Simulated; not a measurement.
The system is SnTe.

```
CELL_PARAMETERS angstrom
0.00000 3.15085 3.15085
3.15085 0.00000 3.15085
3.15085 3.15085 0.00000
ATOMIC_POSITIONS crystal
Te 0.50000 0.50000 0.50000
Sn 0.00000 0.00000 0.00000
```

Program: an electronic-structure code. Alike in all runs: cell as given; basis error allowed 0.001 eV/atom.

Problem. Order these runs on this cell by their pressure, lowest first.
A. level LDA; potentials or basis all-electron LAPW, relativistic spinors; spin SOC, no magnetisation; k mesh 5 × 5 × 5; cutoff (eV) 186; smearing fermi-dirac 0.05 eV
B. level RPBE; potentials or basis all-electron LAPW, scalar-relativistic; spin off; k mesh 7 × 7 × 7; cutoff (eV) 185; smearing gaussian 0.02 eV
C. level r2SCAN; potentials or basis all-electron LAPW, scalar-relativistic; spin off; k mesh 7 × 7 × 7; cutoff (eV) 185; smearing fermi-dirac 0.05 eV
D. level BLYP; potentials or basis all-electron LAPW, scalar-relativistic; spin off; k mesh 7 × 7 × 7; cutoff (eV) 185; smearing fermi-dirac 0.05 eV

Solution. A (-1.6 GPa), C (1.5 GPa), B (3.7 GPa), D (6.1 GPa).

Not every run made on this cell is shown here.

Wall time of the runs with 2 atoms in the input: RPBE single point, 3.3 s; r2SCAN band structure, 13 s; BLYP band structure, 13 s; LDA band structure with spin-orbit coupling, 83 s. They ran on one thread of various AMD EPYC, Arm Neoverse and Intel Xeon processors. This isn't a like-for-like benchmark. The hosts were shared, and the program was a development build.
